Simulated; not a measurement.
What DFT gives for NaTl

```
CELL_PARAMETERS angstrom
0.00000 3.71154 3.71154
3.71154 0.00000 3.71154
3.71154 3.71154 0.00000
ATOMIC_POSITIONS crystal
Tl 0.50000 0.50000 0.50000
Tl 0.75000 0.75000 0.75000
Na 0.00000 0.00000 0.00000
Na 0.25000 0.25000 0.25000
```

Method: PBE, spin-orbit coupling; PAW, plane waves to 420 eV, 8×8×8 Γ-centred mesh, gaussian occupations (width 0.1507 eV), atoms fixed.

The state carries no moments; the state need not be the lowest.

Question: Is there a gap?

Answer: It is a metal, with about 0.9 states/eV a cell as the mean within 0.25 eV of the Fermi level, mostly Tl p (65 %), Na s (16 %) and Tl s (15 %).

Question: What is the formation energy?

Answer: -0.15 eV an atom against the elements' usual phases (free molecules for gases, crystals otherwise, with no correction for O₂ or N₂), so it is bound against them; other compounds may still compete. Relaxing would lower it.

Question: Is the cell too large or too small?

Answer: The pressure is 2.0 GPa (compression positive), so with the atoms held at these fractions the cell would first expand.

Question: Which element gives electrons and which takes them?

Answer: Bader charges in e: Na +0.74, Tl -0.74. In the mean Na gives up most and Tl takes most.

Origin: a database entry at a rescaled volume. Caveats: wide smearing.

Cost: the run behind this (4 atoms in its input) took 46 s on 2 threads (processor not recorded). Launch command: `dft run input.yaml --threads 2 --pin off --max-ram 5120MiB --backend cpu --events-out ev --progress --plain --runs-dir out`. The program was a development build.
